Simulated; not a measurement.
**BeTe, one cell by several methods**

```
Be Te
1.0
     0.00000    2.77000    2.77000
     2.77000    0.00000    2.77000
     2.77000    2.77000    0.00000
Be Te
1 1
Cartesian
  0.0000 0.0000 0.0000
  4.1550 4.1550 4.1550
```

Atoms are numbered in the order listed.

The cell comes from COD entry 9008838, which wasn't checked; take it as a given geometry. It differs from other determinations.

Spin–orbit coupling is left out, though it moves levels of the heavy atoms by tenths of an eV or more.

Levels of theory: DFT, r2SCAN, PAW with the program's default frozen-core files, scalar-relativistic; DFT, r2SCAN, all-electron LAPW, scalar-relativistic.

For PAW: a Γ-centred 11×11×11 k mesh, Fermi–Dirac smearing of 0.03 eV, cutoff 500 eV, no spin polarisation; the PAW files were made with PBE, and the program remakes their frozen cores for this functional. LAPW targets a basis error of 0.5 meV/atom. The runs share mesh, smearing and spin set-up. Plane-wave (PAW) pressures include the program's estimate of the Pulay term.

Stress and pressure are positive in compression.

Levels count from the top of the valence band.

```tsv
quantity	PAW	LAPW
pressure (GPa)	4.21	4.24
band gap (eV)	2.217	2.216
highest filled level at Γ (eV)	0.000	0.000
lowest empty level at Γ (eV)	3.973	3.972
highest filled level at X (eV)	-2.941	-2.943
lowest empty level at X (eV)	2.217	2.216
highest filled level at W (eV)	-3.552	-3.554
lowest empty level at W (eV)	5.718	5.719
```

PAW's pressure differs from the LAPW value by -0.03 GPa.

Of two timed runs behind this (inputs of 2 atoms), the shorter took 8.5 s of wall time and the longer 15 s, on one thread (processor not recorded). The program was a development build.
